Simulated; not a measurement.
How stiff is this cell of NbN?

Cell: an entry of the Crystallography Open Database (COD), whose atoms a relaxation with PBE at fixed cell left in place.

```
CELL_PARAMETERS angstrom
0.00000 2.19450 2.19450
2.19450 0.00000 2.19450
2.19450 2.19450 0.00000
ATOMIC_POSITIONS crystal
Nb 0.50000 0.50000 0.50000
N 0.00000 0.00000 0.00000
```

Sites (sets of like atoms) are named by element and the number of their first atom in this list.

The numbers come from a DFT calculation (PBE, plane waves and PAW, scalar-relativistic, collinear spin, 420 eV cutoff, Γ-centred 18×18×18 k-points, Fermi–Dirac smearing 0.05 eV). Start moments as typed (μB): 2 on each Nb, none on the rest.

The cell is stretched along z (the third Cartesian axis of the run's cell), x and y held, and the ions relax again each time. Tension counts as positive.

| strain along z (%) | stress along z (GPa) | stress along x (GPa) |
| --- | --- | --- |
| -3 | -33.1 | -11.7 |
| -2 | -23.2 | -10.2 |
| -1 | -14.6 | -8.6 |
| 0 | -7.1 | -7.1 |
| +1 | ? | ? |
| +2 | 5.5 | -4.2 |
| +3 | 10.7 | -2.9 |

Task: Estimate the row at +1 % from the others.

Result: stress along z (GPa): -0.4; stress along x (GPa): -5.6. Worked: parabolas through the other 6 rows give -0.2 and -5.7 GPa at +1 %. Their slopes at zero strain are 727 GPa (C₁₁) and 148 GPa (C₁₂). They hold at this cell, where the calculated pressure is 7.1 GPa, and with no gap in the run.

All values belong to this cell and structure model. The start moments die out, and the run ends without spin.

Cost: 7 timed runs behind this (inputs of 2 atoms) needed 10 to 32 s of wall time each (median 25 s), on one thread of Intel Xeon Platinum 8488C (Sapphire Rapids). Launch command: `dft run input.yaml --threads 1 --pin off --max-ram 3072MiB --backend cpu --events-out ev --progress --plain --runs-dir out`. The hosts were shared, and the program was a development build.
